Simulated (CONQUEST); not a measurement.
## ScPt under changes of volume

One of the cells (17.483 Å³/atom); the others are scaled copies at fixed shape and fractional positions:

```
Pt Sc
1.0
     3.27000    0.00000    0.00000
     0.00000    3.27000    0.00000
     0.00000    0.00000    3.27000
Pt Sc
1 1
Direct
  0.00000 0.00000 0.00000
  0.50000 0.50000 0.50000
```

```yaml
Program: CONQUEST 1.3
Functional: PBE
Potentials_or_basis: PseudoDojo NC PBE, DZP, grid of 36 × 36 × 36 points
k_mesh: 8 × 8 × 8
Occupations: fermi-dirac, width 0.05 eV
Spin: no spin polarisation
```

```tsv
volume (Å³/atom)	energy over the lowest point (meV/atom)	pressure (GPa)
16.434	?	?
16.784	44.97	11.8
17.133	22.99	8.2
17.483	8.67	4.9
17.833	1.52	1.8
18.182	0.00	-0.3
18.532	3.72	-3.1
```

Task: What does the run at 16.434 Å³/atom give?

Result: Energy over the lowest point 74.79 meV/atom; pressure 15.8 GPa.

Worked out: A Birch-Murnaghan fit of order 3 (a polynomial in V^(-2/3)) to the other rows has its minimum at 18.10 Å³/atom with B0 = V·E''(V) = 125 GPa and B' = 6.8. It gives 76.24 meV/atom at 16.434 Å³/atom, against the run's 74.79, and -dE/dV = 16.6 GPa, against 15.8.

Energies are extrapolated to zero smearing.

Caveats: the basis of atomic orbitals isn't converged, which shifts pressures, moduli and gaps.

Run times: 7 timed runs behind this (PBE equation of state) took 71 to 76 s of wall time each (median 71 s), on one thread of AMD EPYC 9R45 (Zen 5). Launch command: `Conquest`. The hosts were shared, so the times are rough.
